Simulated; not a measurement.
# Nb3Si: pressure against volume, part 2 of 2

Aim: scale the cell of Nb3Si up and down at fixed shape and fractional positions, and get the equilibrium volume and bulk modulus with LAPW, PAW and all-electron datasets made for the crystal.

DFT LDA; a database cell (COD). «Crystal datasets» are all-electron PAW datasets made for this crystal.

## Step 9: Volume × 1.01, PAW

input.yaml

```yaml
crystal:
  lattice:
    - [4.2340200365, 0.0, 0.0]
    - [0.0, 4.2340200365, 0.0]
    - [0.0, 0.0, 4.2340200365]
  atoms:
    - { symbol: Nb, position: [0.0, 0.5, 0.5] }
    - { symbol: Nb, position: [0.5, 0.0, 0.5] }
    - { symbol: Nb, position: [0.5, 0.5, 0.0] }
    - { symbol: Si, position: [0.0, 0.0, 0.0] }
kpoints:
  mp_grid: { grid: [8, 8, 8] }
scf:
  occupations: { method: fermi_dirac, width: 0.05 }
hamiltonian:
  xc: lda
  pseudopotentials: { kind: paw }
output:
  forces: true
  stress: true
  eigenvalues: true
  efg: { contact_densities: true }
  write_density: true
  write_potential: true
  elf: true
  volumetric_format: npy
```

On the command line:

```console
$ dft run input.yaml --threads 1 --pin off --max-ram 4096MiB --backend cpu --events-out ev --progress --plain --runs-dir out
```

Standard output (excerpt; [...] marks lines left out):

```text
Nb: output.efg is read without spin–orbit coupling, which moves field gradients at and beside such atoms by some per cent and up to a factor of two; PAW files take it under magnetization.noncollinear and magnetization.spin_orbit
[...]
Pseudopotentials: kind: paw
Pseudopotential: Nb, paw, valence charge 13, recommended cutoff 420 eV (normal)
Pseudopotential: Si, paw, valence charge 4, recommended cutoff 420 eV (normal)
Functional definition: SPW92
[...]
Crystal: 4 atoms, lattice volume = 75.903 Å³
Basis set: ecut = 420 eV, 1503 PW (Γ)
Bands: 26, of which v1, the nominal top of the filled ones, is band 22 counted from 1 (21 counted from 0)
Symmetry: 48 space group operations
Space group: Pm-3m (ITA 221), of the structure as read, at distance tolerance 4.2e-5 Å
k-points: 35 of 512
[...]
--- Stress (GPa, compression-positive) ---
      -23.818268       0.000000       0.000000
        0.000000     -23.818268       0.000000
        0.000000       0.000000     -23.818268
  P = ⅓ Tr σ = -23.8183 GPa (-238.183 kbar)
--- PAW observables at the nuclei: V_zz in 10²¹ V/m², potentials from the cell's mean, atoms counted from 1 ---
  atom   1  Nb V_zz =    -7.928072   η = 0.0000   by run symmetry: allowed
            electrostatic potential = -6141.018237 V   contact ρ = 538576.758517 e/Å³
  atom   2  Nb V_zz =    -7.928072   η = 0.0000   by run symmetry: allowed
            electrostatic potential = -6141.018237 V   contact ρ = 538576.758517 e/Å³
  atom   3  Nb V_zz =    -7.928072   η = 0.0000   by run symmetry: allowed
            electrostatic potential = -6141.018237 V   contact ρ = 538576.758517 e/Å³
  atom   4  Si V_zz =    +0.000000   η = 0.0000   by run symmetry: forbidden
            electrostatic potential = -1366.863888 V   contact ρ = 12690.875407 e/Å³
--- Band table (eV; the first three rows and the last of 35) ---
[... band rows left out ...]
[...]
```

Run time: 6.5 s. Hardware: 1 thread of Arm Neoverse V1, shared host; peak memory 0.39 GiB.

Result: pressure -23.82 GPa; no gap; Vzz Nb1 -7.93 (η = 0.00), Si4 0 (by symmetry or below 0.004) (10²¹ V/m²).

## Step 10: Volume × 1.01, crystal datasets

Changes to input.yaml since step 9:

```diff
@@ -16,3 +16,3 @@
   xc: lda
-  pseudopotentials: { kind: paw }
+  pseudopotentials: { kind: all_electron, datasets: crystal }
 output:
@@ -22,5 +22 @@
   efg: { contact_densities: true }
-  write_density: true
-  write_potential: true
-  elf: true
-  volumetric_format: npy
```

On the command line:

```console
$ dft run input.yaml --threads 1 --pin off --max-ram 4096MiB --backend cpu --events-out ev --progress --plain --runs-dir out
```

Standard output (excerpt; [...] marks lines left out):

```text
[...]
band count auto-derived: 35 (N_el = 43.0; filled up to band 22; 26 by the electrons, moments and atoms)
Nb: output.efg is read without spin–orbit coupling, which moves field gradients at and beside such atoms by some per cent and up to a factor of two; PAW files take it under magnetization.noncollinear and magnetization.spin_orbit
[...]
[... 1 set-up line as earlier in the session ...]
Pseudopotential: Nb, paw, valence charge 13, recommended cutoff 240 eV (normal), Koelling and Harmon's equation, gaussian nucleus
Pseudopotential: Si, paw, valence charge 4, recommended cutoff 240 eV (normal), Koelling and Harmon's equation, gaussian nucleus
[... 1 set-up line as earlier in the session ...]
[...]
Crystal: 4 atoms, lattice volume = 75.903 Å³
Basis set: ecut = 240 eV, 619 PW (Γ)
Bands: 35, of which v1, the nominal top of the filled ones, is band 22 counted from 1 (21 counted from 0)
[... 1 set-up line as earlier in the session ...]
[...]
--- Stress (GPa, compression-positive) ---
      -23.822665      -0.000000      -0.000000
       -0.000000     -23.822665       0.000000
        0.000000      -0.000000     -23.822665
  P = ⅓ Tr σ = -23.8227 GPa (-238.227 kbar)
--- PAW observables at the nuclei: V_zz in 10²¹ V/m², potentials from the cell's mean, atoms counted from 1 ---
  atom   1  Nb V_zz =    -8.148187   η = 0.0000   by run symmetry: allowed
            electrostatic potential = -6136.977033 V   contact ρ = 538625.816414 e/Å³
  atom   2  Nb V_zz =    -8.148187   η = -0.0000   by run symmetry: allowed
            electrostatic potential = -6136.977034 V   contact ρ = 538625.816418 e/Å³
  atom   3  Nb V_zz =    -8.148187   η = 0.0000   by run symmetry: allowed
            electrostatic potential = -6136.977033 V   contact ρ = 538625.816416 e/Å³
  atom   4  Si V_zz =    +0.000000   η = 0.0000   by run symmetry: forbidden
            electrostatic potential = -1363.846255 V   contact ρ = 12699.671852 e/Å³
--- Band table (eV; the first three rows and the last of 35) ---
[...]
```

Wall time 14 s (1 thread of Arm Neoverse V1, shared host); peak memory 0.5 GiB.

In short: pressure -23.82 GPa; no gap; Vzz Nb1 -8.15 (η = 0.00), Si4 0 (by symmetry or below 0.004) (10²¹ V/m²).

## Step 11: Volume × 1.04, LAPW

input.yaml

```yaml
crystal:
  lattice:
    - [4.2755326841, 0.0, 0.0]
    - [0.0, 4.2755326841, 0.0]
    - [0.0, 0.0, 4.2755326841]
  atoms:
    - { symbol: Nb, position: [0.0, 0.5, 0.5] }
    - { symbol: Nb, position: [0.5, 0.0, 0.5] }
    - { symbol: Nb, position: [0.5, 0.5, 0.0] }
    - { symbol: Si, position: [0.0, 0.0, 0.0] }
kpoints:
  mp_grid: { grid: [8, 8, 8] }
  band_path:
    path:
      - [0.0, 0.0, 0.0]
      - [0.0, 0.5, 0.0]
      - [0.5, 0.5, 0.0]
      - [0.0, 0.0, 0.0]
      - [0.5, 0.5, 0.5]
      - [0.0, 0.5, 0.0]
      - [0.5, 0.5, 0.5]
      - [0.5, 0.5, 0.0]
    npoints: 5
scf:
  occupations: { method: fermi_dirac, width: 0.05 }
hamiltonian:
  xc: lda
  pseudopotentials: { kind: all_electron, lapw: { basis_error: 0.001 } }
output:
  forces: true
  stress: true
  eigenvalues: true
```

On the command line:

```console
$ dft run input.yaml --threads 1 --pin off --max-ram 4096MiB --backend cpu --events-out ev --progress --plain --runs-dir out
```

Standard output (excerpt; [...] marks lines left out):

```text
LAPW: plane waves up to 7.162 Å⁻¹, error target 1.0e-3 eV per atom; small_component_spin mean_spin; Si in spheres of 1.512 Å, 12 of its electrons in bands, Dirac shells []; Nb in spheres of 1.512 Å, 23 of its electrons in bands, Dirac shells []
[...]
[... 4 set-up lines as earlier in the session ...]
[...]
Crystal: 4 atoms, lattice volume = 78.158 Å³
Basis set: ecut = 195.4416504165788 eV, 461 PW (Γ), exchange–correlation at level 2
Bands: 49, of which v1, the nominal top of the filled ones, is band 41 counted from 1 (40 counted from 0)
[... 1 set-up line as earlier in the session ...]
Space group: Pm-3m (ITA 221), of the structure as read, at distance tolerance 4.3e-5 Å
k-points: 35 of 512
[...]
SCF iter  10: F=-319373.385117 eV  HF=-319373.385118 eV  |F-HF|=1.05e-7  |Δ(HF+E_count)|=   1.10e-7  Δρ=5.67e-6  dr2=5.95e-8  ethr=3.95e-10  ⟨swp⟩=2.9  Hψ=5298  notcnv=0
[...]
NSCF: frozen V_eff on 36 k-points
SCF converged after 10 iterations
Free energy (F): -319373.385117 eV
[...]
E sigma→0 (E₀):  -319373.362550 eV
Entropy (-TS):   -0.045135 eV (-11.284 meV/atom)
Fermi energy:    15.564558 eV
[...]
--- Forces (eV/Å), atoms counted from 1 ---
  atom   1  Nb     0.00000000     0.00000000    -0.00000000
  atom   2  Nb     0.00000000    -0.00000000     0.00000000
  atom   3  Nb     0.00000000    -0.00000000    -0.00000000
  atom   4  Si    -0.00000000     0.00000000     0.00000000
[...]
--- Stress (GPa, compression-positive) ---
      -26.326285       0.000000       0.000000
        0.000000     -26.326285       0.000000
        0.000000       0.000000     -26.326285
  P = ⅓ Tr σ = -26.3263 GPa (-263.263 kbar)
--- Band table (eV; the first three rows and the last of 35) ---
[...]
```

Wall time 47 s (1 thread of Arm Neoverse V1, shared host); peak memory 0.45 GiB.

Result: pressure -26.33 GPa; no gap.

## Step 12: Volume × 1.04, PAW

input.yaml

```yaml
crystal:
  lattice:
    - [4.2755326841, 0.0, 0.0]
    - [0.0, 4.2755326841, 0.0]
    - [0.0, 0.0, 4.2755326841]
  atoms:
    - { symbol: Nb, position: [0.0, 0.5, 0.5] }
    - { symbol: Nb, position: [0.5, 0.0, 0.5] }
    - { symbol: Nb, position: [0.5, 0.5, 0.0] }
    - { symbol: Si, position: [0.0, 0.0, 0.0] }
kpoints:
  mp_grid: { grid: [8, 8, 8] }
scf:
  occupations: { method: fermi_dirac, width: 0.05 }
hamiltonian:
  xc: lda
  pseudopotentials: { kind: paw }
output:
  forces: true
  stress: true
  eigenvalues: true
  efg: { contact_densities: true }
```

On the command line:

```console
$ dft run input.yaml --threads 1 --pin off --max-ram 4096MiB --backend cpu --events-out ev --progress --plain --runs-dir out
```

Standard output (excerpt; [...] marks lines left out):

```text
Nb: output.efg is read without spin–orbit coupling, which moves field gradients at and beside such atoms by some per cent and up to a factor of two; PAW files take it under magnetization.noncollinear and magnetization.spin_orbit
[...]
[... 4 set-up lines as earlier in the session ...]
[...]
Crystal: 4 atoms, lattice volume = 78.158 Å³
Basis set: ecut = 420 eV, 1551 PW (Γ)
Bands: 26, of which v1, the nominal top of the filled ones, is band 22 counted from 1 (21 counted from 0)
[... 2 set-up lines as earlier in the session ...]
k-points: 35 of 512
[...]
--- Stress (GPa, compression-positive) ---
      -26.321213      -0.000000       0.000000
       -0.000000     -26.321213       0.000000
        0.000000       0.000000     -26.321213
  P = ⅓ Tr σ = -26.3212 GPa (-263.212 kbar)
--- PAW observables at the nuclei: V_zz in 10²¹ V/m², potentials from the cell's mean, atoms counted from 1 ---
  atom   1  Nb V_zz =    -8.195254   η = 0.0000   by run symmetry: allowed
            electrostatic potential = -6140.356332 V   contact ρ = 538575.968795 e/Å³
  atom   2  Nb V_zz =    -8.195254   η = 0.0000   by run symmetry: allowed
            electrostatic potential = -6140.356332 V   contact ρ = 538575.968795 e/Å³
  atom   3  Nb V_zz =    -8.195254   η = 0.0000   by run symmetry: allowed
            electrostatic potential = -6140.356332 V   contact ρ = 538575.968795 e/Å³
  atom   4  Si V_zz =    +0.000000   η = 0.0000   by run symmetry: forbidden
            electrostatic potential = -1366.199977 V   contact ρ = 12691.220190 e/Å³
--- Band table (eV; the first three rows and the last of 35) ---
[... band rows left out ...]
[...]
```

Run time: 5.1 s. Hardware: 1 thread of Arm Neoverse V1, shared host; peak memory 0.38 GiB.

Result: pressure -26.32 GPa; no gap; Vzz Nb1 -8.20 (η = 0.00), Si4 0 (by symmetry or below 0.004) (10²¹ V/m²).

## Step 13: Volume × 1.04, crystal datasets

Changes to input.yaml since step 12:

```diff
@@ -16,3 +16,3 @@
   xc: lda
-  pseudopotentials: { kind: paw }
+  pseudopotentials: { kind: all_electron, datasets: crystal }
 output:
```

On the command line:

```console
$ dft run input.yaml --threads 1 --pin off --max-ram 4096MiB --backend cpu --events-out ev --progress --plain --runs-dir out
```

Standard output (excerpt; [...] marks lines left out):

```text
[...]
band count auto-derived: 35 (N_el = 43.0; filled up to band 22; 26 by the electrons, moments and atoms)
Nb: output.efg is read without spin–orbit coupling, which moves field gradients at and beside such atoms by some per cent and up to a factor of two; PAW files take it under magnetization.noncollinear and magnetization.spin_orbit
[...]
[... 4 set-up lines as earlier in the session ...]
[...]
Crystal: 4 atoms, lattice volume = 78.158 Å³
Basis set: ecut = 240 eV, 691 PW (Γ)
Bands: 35, of which v1, the nominal top of the filled ones, is band 22 counted from 1 (21 counted from 0)
[... 1 set-up line as earlier in the session ...]
[...]
--- Stress (GPa, compression-positive) ---
      -26.324934       0.000000       0.000000
        0.000000     -26.324934       0.000000
        0.000000       0.000000     -26.324934
  P = ⅓ Tr σ = -26.3249 GPa (-263.249 kbar)
--- PAW observables at the nuclei: V_zz in 10²¹ V/m², potentials from the cell's mean, atoms counted from 1 ---
  atom   1  Nb V_zz =    -8.423373   η = 0.0000   by run symmetry: allowed
            electrostatic potential = -6136.323408 V   contact ρ = 538625.042442 e/Å³
  atom   2  Nb V_zz =    -8.423373   η = 0.0000   by run symmetry: allowed
            electrostatic potential = -6136.323409 V   contact ρ = 538625.042453 e/Å³
  atom   3  Nb V_zz =    -8.423373   η = 0.0000   by run symmetry: allowed
            electrostatic potential = -6136.323409 V   contact ρ = 538625.042452 e/Å³
  atom   4  Si V_zz =    -0.000000   η = 0.0000   by run symmetry: forbidden
            electrostatic potential = -1363.211679 V   contact ρ = 12700.015823 e/Å³
--- Band table (eV; the first three rows and the last of 35) ---
[...]
```

Run time: 14 s. Hardware: 1 thread of Arm Neoverse V1, shared host; peak memory 0.5 GiB.

Read from it: pressure -26.32 GPa; no gap; Vzz Nb1 -8.42 (η = 0.00), Si4 0 (by symmetry or below 0.004) (10²¹ V/m²).

## Step 14: The equation of state

| method | volume (Å³/atom) | F above the lowest (meV/atom) | pressure (GPa) | Vzz Nb1 (10²¹ V/m²) |
| --- | --- | --- | --- | --- |
| LAPW | 17.661 | 0.0 | -15.82 | – |
| LAPW | 18.412 | 86.4 | -20.80 | – |
| LAPW | 18.976 | 165.0 | -23.82 | – |
| LAPW | 19.539 | 253.4 | -26.33 | – |
| PAW | 17.661 | 0.0 | -15.81 | -7.04 |
| PAW | 18.412 | 86.3 | -20.80 | -7.60 |
| PAW | 18.976 | 165.0 | -23.82 | -7.93 |
| PAW | 19.539 | 253.3 | -26.32 | -8.20 |
| crystal datasets | 17.661 | – | -15.81 | -7.24 |
| crystal datasets | 18.412 | – | -20.80 | -7.81 |
| crystal datasets | 18.976 | – | -23.82 | -8.15 |
| crystal datasets | 19.539 | – | -26.32 | -8.42 |

## Step 15: Results

This closing draws on all 2 parts.

```
                        quantity       value
pressure at 17.66 Å³/atom (LAPW)  -15.82 GPa
pressure at 19.54 Å³/atom (LAPW)  -26.33 GPa
```

What this shows: Over this range the mean stiffness −dP/dlnV is 104 GPa by LAPW; the pressure keeps one sign, so equilibrium lies outside the range, at a smaller volume. No thermal or zero-point expansion is included.
